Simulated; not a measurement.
# NbP: the effect of functional

Crystal: NbP.

```xyz
4
Lattice="-1.6407 1.6407 5.6229 1.6407 -1.6407 5.6229 1.6407 1.6407 -5.6229" Properties=species:S:1:pos:R:3 pbc="T T T"
Nb    1.6407    0.0000    2.8101
Nb    0.0000    0.0000    5.6216
P     0.0000    1.6407    3.7420
P     0.0000    0.0000    0.9306
```

The cell is a database's computed one.

The cell isn't the ideal one: volume scaled by 0.94.

Alike in all runs:

* Program: an electronic-structure code
* Task: single point
* Potentials or basis: all-electron LAPW, scalar-relativistic
* Cutoff: 218 eV (chosen from the basis error)
* Basis error allowed: 0.002 eV/atom
* k mesh: 11 × 11 × 11
* Occupations: fermi-dirac, width 0.05 eV
* Spin: no spin polarisation

Q: One run gave: pressure 11.7 GPa; largest force 0.02 eV/Å. Which functional did it use?
A. LDA
B. PBEsol
C. r2SCAN

A: C.

```csv
functional,pressure (GPa),largest force (eV/Å)
LDA,2.9,0.04
PBEsol,6.2,0.04
r2SCAN,11.7,0.02
```

Timing: 3 timed runs behind this (inputs of 4 atoms) needed 77 to 96 s of wall time each, on 2 threads of Arm Neoverse V1 or Arm Neoverse V2. The hosts were shared, so the times are rough. The program was a development build.
